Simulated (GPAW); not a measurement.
## HfS2: relaxation of cell and atoms with PBEsol+D4

Crystal: HfS2.

```
Hf S
1.0
     3.63966    0.00000    0.00000
    -1.81983    3.15204    0.00000
     0.00000    0.00000    6.05556
Hf S
1 2
Direct
  0.00000 0.00000 0.00000
  0.33333 0.66667 0.23605
  0.66667 0.33333 0.76395
```

The cell is a database's computed one.

```
Program             : GPAW 26.7.0
Task                : relaxation of cell and atoms
Functional          : PBEsol
Dispersion          : D4
Potentials or basis : PAW data sets generated in the run's folder for this functional
Cutoff              : 600 eV
Basis               : pw
k mesh              : 6 × 6 × 3
Occupations         : fermi-dirac, width 0.05 eV
Spin                : no spin polarisation
Maxiter             : 150
Optimizer           : BFGS
Fmax                : 0.01 eV/Å
Max steps           : 60
```

```yaml
Relaxed_volume: 21.14 Å³/atom
Relaxed_cell: a = 3.580 Å, b = 3.580 Å, c = 5.711 Å, α = 90.00°, β = 90.00°, γ = 120.00°
Space_group_after_relaxing_to_0.05_Å: P-3m1 (No. 164)
Energy_gained_by_relaxing: 13.3 meV/atom
Ionic_steps: 12
Pressure_after_relaxing: 0.0 GPa
Band_gap_on_the_k_mesh: 0.77 eV, indirect (least direct gap 1.67 eV)
Dispersion_energy_per_atom: -0.163 eV
```

The path:
```
step  energy change (eV)  largest force (eV/Å)  pressure (GPa)  volume (Å³)
   1              0.0000                0.0150           -2.22        69.47
   2             -0.0043                0.0652           -1.79        69.15
   3             -0.0148                0.2681            0.16        67.61
   4             -0.0168                0.2553            0.30        67.34
   5             -0.0233                0.0788            0.17        66.34
   6             -0.0241                0.0277           -0.10        66.33
   7             -0.0253                0.0383           -0.50        66.29
   8             -0.0274                0.1045           -0.90        66.06
   9             -0.0319                0.1903           -1.36        65.22
  10             -0.0361                0.2069           -1.28        64.02
  11             -0.0388                0.1168           -0.69        63.49
  12             -0.0398                0.0019           -0.02        63.41
```

Final structure:
```xyz
3
Lattice="3.5804 0.0000 0.0000 -1.7902 3.1007 0.0000 0.0000 0.0000 5.7113" Properties=species:S:1:pos:R:3 pbc="T T T"
Hf    0.0000    0.0000    0.0000
S     0.0000    2.0671    1.4526
S     1.7902    1.0336    4.2587
```

Levels at points of the mesh, in eV from the valence-band top:
```tsv
k point	band 8	band 9	band 10	band 11	band 12	band 13	band 14	band 15	band 16	band 17
(0.00, 0.00, 0.00)	-2.98	-2.98	-0.19	-0.19	0.00	1.74	1.74	2.28	5.12	5.12
(0.50, 0.00, 0.00)	-3.10	-2.88	-2.67	-2.37	-1.56	0.86	3.94	4.03	6.01	6.41
(0.50, 0.50, 0.00)	-3.10	-2.88	-2.67	-2.37	-1.56	0.86	3.94	4.03	6.01	6.41
```

Wall time 3.1 min on 1 thread of Intel(R) Xeon(R) 6975P-C (Granite Rapids) (shared host), peak memory 0.27 GiB.

Caveat: the real-space grid changes only in steps as the cell moves; spin-orbit coupling is left out, which moves the levels of the heavy elements; an odd mesh through Γ misses points on the zone boundary, where band edges often lie.
